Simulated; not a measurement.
# BaS across functionals

```xyz
2
Lattice="0.0000 3.1938 3.1938 3.1938 0.0000 3.1938 3.1938 3.1938 0.0000" Properties=species:S:1:pos:R:3 pbc="T T T"
Ba    0.0000    0.0000    0.0000
S     3.1938    3.1938    3.1938
```

Atom numbers follow the list: Ba1, S2.

Conventional cell: a = 6.388 Å, b = 6.388 Å, c = 6.388 Å, α = 90.00°, β = 90.00°, γ = 90.00°. Around Ba (atom 1) lie 6 S at 3.19 Å. Around S (atom 2) lie 6 Ba at 3.19 Å.

The cell is COD entry 9008600, as deposited and not checked against the literature; nothing was relaxed.

Spin–orbit coupling is left out, though it moves levels of the heavy atoms by tenths of an eV or more.

One fixed cell is solved with several functionals by LAPW (all electrons), scalar-relativistically. A positive pressure means that the functional wants a larger cell.

Numerical set-up: a Γ-centred 7×7×7 k mesh, Fermi–Dirac smearing of 0.01 eV, basis error target 0.25 meV/atom, no spin polarisation.

```tsv
setting	P (GPa)	gap over the k mesh and a high-symmetry path (eV)	lowest level at Γ above −25 eV, from the valence-band top or, without a gap, the Fermi level (eV)
PBE	0.83	?	-11.00
LDA	-2.47	?	-10.97
PBEsol	-1.15	2.08	-10.95
r²SCAN	0.81	2.55	-11.33
```

Give the missing entry: row "PBE", column "gap over the k mesh and a high-symmetry path (eV)".

2.21.

What belongs in the row "LDA", column "gap over the k mesh and a high-symmetry path (eV)"?

2.01.

Time and hardware: 4 timed runs behind this (inputs of 2 atoms) took 3.2 to 15 s of wall time each, on one thread of AMD EPYC 9R45 (Zen 5) or Arm Neoverse V1. Launch command: `dft run input.yaml --threads 1 --pin off --max-ram 2048MiB --backend cpu --events-out ev --progress --plain --runs-dir out`. The hosts were shared, and the program was a development build.
